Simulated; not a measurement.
Input and output of a one-shot G0W0 calculation on BAs (F-43m) from a database structure (G0W0@PBE with 202 empty bands, a screening cutoff of 220 eV and a 6×6×6 mesh). The geometry is the r2SCAN minimum.

```yaml
crystal:
  lattice:
    - [0.0, 2.3918674372, 2.3918674372]
    - [2.3918674372, 0.0, 2.3918674372]
    - [2.3918674372, 2.3918674372, 0.0]
  atoms:
    - { symbol: B, position: [0.25, 0.25, 0.25] }
    - { symbol: As, position: [0.0, 0.0, 0.0] }
kpoints:
  mp_grid: { grid: [6, 6, 6] }
hamiltonian:
  xc: pbe
scf:
  occupations: { method: fixed }
gw:
  n_empty_bands: 202
  ecut_chi: 220
  qp_bands: [v2, c2]
  qp_kpoints: band_edges
  screening: { model: contour_deformation }
```

In the abridged output below, numbers in square brackets stand for lines, or ends of lines, that were taken out.
```
Functional definition: PBE
Crystal: 2 atoms, lattice volume = 27.368 Å³
Basis set: ecut = 420 eV, 531 PW (Γ)
Bands: 13, of which v1, the nominal top of the filled ones, is band 9 counted from 1 (8 counted from 0)
Symmetry: 24 space group operations
Space group: F-43m (ITA 216)
k-points: 16 of 216 (time reversal used)
SCF 1 converged in 6 iterations: F = -5012.083380 eV  dr2 = 1.28e-9
Free energy (F): -5012.083380 eV
Fermi energy:    11.064476 eV
--- G₀W₀: contour deformation, 7 samples at zero and on the imaginary axis and 1 off it, 216 q-points, 202 empty bands' worth ---
    ik  band        ε_KS         Σx   Σc(E_QP)       V_xc       Z   E_QP_lin       E_QP  E_QP is
     0     8     11.0645   -16.4314     0.7466   -15.0332  0.7932    10.4103    10.4129  root
     0     9  [1]
     0    10     14.3376    -9.1315    -4.4719   -13.7891  0.7932    14.5236    14.5233  root
     0    11     14.3376    -9.1315    -4.4719   -13.7891  0.7932    14.5236    14.5233  root
     1     8     10.3865   -16.3595     0.9429   -14.7473  0.7909     9.7141     9.7172  root
     1     9  [2]
     1    10     14.3449    -9.5866    -4.7249   -14.5084  0.7889    14.5422    14.5418  root
     1    11     15.2221    -9.0349    -4.7725   -14.0144  0.7860    15.4296    15.4291  root
     2     8      9.5559   -16.6075     1.3207   -14.5672  0.7862     8.8321     8.8363  root
     2     9      9.5559   -16.6075     1.3207   -14.5672  0.7862     8.8321     8.8363  root
     2    10  [3]
     2    11     15.8940    -8.2639    -5.0312   -13.5069  0.7825    16.1063    16.1058  root
     3     8  [4]
     3     9      9.2514   -16.7344     1.4680   -14.5263  0.7842     8.5065     8.5114  root
     3    10  [5]
     3    11     15.8512    -7.9078    -4.9914   -13.0931  0.7854    16.0455    16.0451  root
     4     8      9.3627   -16.2837     1.2946   -14.2806  0.7859     8.6500     8.6542  root
     4     9      9.3627   -16.2837     1.2946   -14.2806  0.7859     8.6500     8.6542  root
     4    10     13.3130    -8.6015    -4.2554   -12.9753  0.7983    13.4316    13.4314  root
     4    11     16.6741    -8.6651    -5.6782   -14.5541  0.7637    16.8855    16.8848  root
     9     8      7.6255   -16.6805     2.0576   -13.8305  0.7711     6.8254     6.8332  root
     9     9  [6]
     9    10     12.3484    -8.2897    -4.0669   -12.3750  0.8036    12.3668    12.3668  root
     9    11     14.2028    -7.1511    -4.6671   -11.8644  0.7998    14.2491    14.2490  root
    12     8  [7]
    12     9  [8]
    12    10     12.5061    -7.9251    -4.1371   -12.0153  0.8037    12.4592    12.4592  root
    12    11     12.5151    -7.6361    -4.2515   -11.9234  0.8079    12.5510    12.5510  root
```

The points are ik 0 = (0, 0, 0) (Γ), ik 1 = (0, 0, 1/6), ik 2 = (0, 0, 1/3), ik 3 = (0, 0, -1/2), ik 4 = (0, 1/6, 1/6), ik 9 = (0, 1/3, 1/3), ik 12 = (0, -1/2, -1/2); band 9 is the last filled one.

Problem. Give the withheld lines. They hold quasiparticle rows.

Solution.
```
[1]
     0     9     11.0645   -16.4314     0.7466   -15.0332  0.7932    10.4103    10.4129  root
[2]
     1     9     10.3865   -16.3595     0.9429   -14.7473  0.7909     9.7141     9.7172  root
[3]
     2    10     13.9016    -9.9004    -4.6829   -14.7465  0.7904    14.0650    14.0648  root
[4]
     3     8      9.2514   -16.7344     1.4680   -14.5263  0.7842     8.5065     8.5114  root
[5]
     3    10     13.7286   -10.0365    -4.6555   -14.8448  0.7910    13.8815    13.8813  root
[6]
     9     9      7.6255   -16.6805     2.0576   -13.8305  0.7711     6.8254     6.8332  root
[7]
    12     8      7.0058   -16.8287     2.3259   -13.6886  0.7645     6.1821     6.1916  root
[8]
    12     9      7.0058   -16.8287     2.3259   -13.6886  0.7645     6.1821     6.1916  root
```
The trailing digits, and the zero of the energies, depend on the potentials and thresholds.

G0W0 moves the gap on the mesh from 1.28 eV (PBE) to 1.95 eV (Γ to k = (0, 1/3, 1/3)). Renormalisation factors Z lie between 0.76 and 0.81. The G0W0 figures hold for the stated bands, cutoff and mesh and aren't extrapolated.

It took 14 s on 1 × NVIDIA H100 80GB HBM3 with 4 threads of AMD EPYC 7R13 Processor (Zen 3), on a shared host, load about 13.7 per core; peak host memory 1.5 GiB.

(Simulation; spin polarisation is off.)

The runs are scalar-relativistic, without spin-orbit coupling.
